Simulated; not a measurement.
## BiPd: the effect of functional

Crystal: BiPd.

```
CELL_PARAMETERS angstrom
4.23000 0.00000 0.00000
-2.11500 3.66329 0.00000
0.00000 0.00000 5.69000
ATOMIC_POSITIONS crystal
Bi 0.66667 0.33333 0.75000
Bi 0.33333 0.66667 0.25000
Pd 0.00000 0.00000 0.50000
Pd 0.00000 0.00000 0.00000
```

Measurements of this composition are mostly on another form, of space group No. 4.

Alike in all runs:

```yaml
Program: an electronic-structure code
Task: band structure
Potentials_or_basis: all-electron LAPW, scalar-relativistic
Cutoff: 238 eV (chosen from the basis error)
Basis_error_allowed: 0.002 eV/atom
k_mesh: 7 × 7 × 5
Occupations: fermi-dirac, width 0.05 eV
Spin: no spin polarisation
```

One run gave: pressure 0.4 GPa. Which functional did it use?
A. LDA
B. r2SCAN
C. PBEsol

C.

```tsv
functional	pressure (GPa)
PBEsol	0.4
LDA	-2.5
r2SCAN	3.0
```

Time and hardware: 3 timed runs behind this (inputs of 4 atoms) took 61 to 72 s of wall time each, on 2 threads of Intel Xeon at 2.5 GHz (Skylake/Cascade Lake). The hosts were shared, and the program was a development build.
